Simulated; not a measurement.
# TiO2: Ge on a Ti site

Level of theory: PBE, no spin polarisation, scalar-relativistic; plane waves to 420 eV (PAW set soft_2), k-mesh 2×2×2 shifted by half a step.

The relaxed host crystal (Kohn–Sham gap 2.12 eV):

```yaml
crystal:
  lattice:
    - [-1.89960, 1.89960, 4.84887]
    - [1.89960, -1.89960, 4.84887]
    - [1.89960, 1.89960, -4.84887]
  atoms:
    - { symbol: Ti, position: [0.00000, 0.00000, 0.00000] }
    - { symbol: Ti, position: [0.75000, 0.25000, 0.50000] }
    - { symbol: O, position: [0.95648, 0.45648, 0.50000] }
    - { symbol: O, position: [0.20648, 0.20648, 0.00000] }
    - { symbol: O, position: [0.54352, 0.04352, 0.50000] }
    - { symbol: O, position: [0.79352, 0.79352, 0.00000] }
```

Supercell of 54 atoms, rows of the matrix [[1,-2,0],[-2,1,0],[-1,-1,-3]] times the cell vectors; Ge on a Ti site at (0.000, 0.000, 0.000) in fractions of the cell above. Atoms are relaxed at the host's cell.

Distances from the Ge atom (Å), by shell of the perfect crystal:

```csv
shell,perfect crystal,"relaxed, charge 0"
6 O,1.96 (1.95 to 2.00),1.92 (1.91 to 1.93)
4 Ti,3.08,3.08
```

| charge | gap of the cell on the mesh (eV) | carriers |
| --- | --- | --- |
| 0 | 2.33 | none in the bands |

On this mesh the host's own supercell has a gap of 2.29 eV.

Formation energy of the neutral defect: 4.62 eV, taking atoms from and to the elements' standard states (no corrections for gases), so it belongs to those chemical potentials alone.

Relaxed cell at charge 0:

```
TiO2 Ge_Ti charge 0
1.0
    -5.6988    5.6988   -4.8489
     5.6988   -5.6988   -4.8489
    -5.6988   -5.6988    4.8489
Ge Ti O
1 17 36
Direct
  0.3333 0.0000 0.3333
  0.6667 0.6666 0.3333
  0.9996 0.9984 0.0012
  0.3349 0.6694 0.0012
  0.6639 0.9984 0.6655
  0.0000 0.3334 0.3333
  0.6667 0.3334 0.0001
  0.0000 0.6666 0.6666
  0.3349 0.3337 0.6655
  0.7502 0.2494 0.5007
  0.0839 0.9180 0.5007
  0.4154 0.2494 0.1659
  0.7504 0.9170 0.1674
  0.0833 0.2500 0.8333
  0.4163 0.5830 0.4993
  0.0839 0.5832 0.1659
  0.4163 0.9170 0.8333
  0.7504 0.5830 0.8333
  0.5393 0.0400 0.4994
  0.8788 0.7099 0.4977
  0.2073 0.0400 0.1673
  0.5443 0.7087 0.1659
  0.8781 0.0448 0.8333
  0.2095 0.3784 0.5008
  0.8788 0.3811 0.1689
  0.2095 0.7087 0.8311
  0.5443 0.3784 0.8355
  0.1367 0.8034 0.3333
  0.4598 0.4599 0.3334
  0.7941 0.7939 0.0002
  0.1276 0.4622 0.0013
  0.4604 0.7939 0.6664
  0.7931 0.1264 0.3333
  0.4598 0.1264 0.9999
  0.7931 0.4599 0.6667
  0.1276 0.1263 0.6654
  0.9523 0.4545 0.4977
  0.2934 0.1261 0.4994
  0.6235 0.4545 0.1689
  0.9549 0.1238 0.1659
  0.2885 0.4552 0.8333
  0.6246 0.7891 0.5008
  0.2934 0.7940 0.1673
  0.6246 0.1238 0.8355
  0.9549 0.7891 0.8311
  0.5299 0.1966 0.3333
  0.8735 0.8735 0.3333
  0.2071 0.2058 0.0013
  0.5394 0.8730 0.0002
  0.8712 0.2058 0.6654
  0.2069 0.5402 0.3334
  0.8735 0.5402 0.9999
  0.2069 0.8735 0.6667
  0.5394 0.5392 0.6664
```

Caveats: semilocal functionals make gaps too small, which shifts levels too; small supercell, so energies and levels can be off by tenths of an eV; the atoms kept the symmetry of the start, so a distorted state could lie lower.

Cost: 4 of the runs behind this (inputs of 6 to 54 atoms) took 5.8 s to 2.7 min of wall time each, on 8 threads of Arm Neoverse N1. Of these: PBE single point (54 atoms), 9.8 s; PBE cell relaxation (6 atoms), 24 s; PBE relaxation (54 atoms), 2.7 min. Launch command: `dft run input.yaml --threads 8 --pin off --max-ram 16384MiB --backend cpu --events-out ev --progress --plain --runs-dir out`. Each time covers all that its run computed. The machines were shared, so the times are rough. The program was a development build.
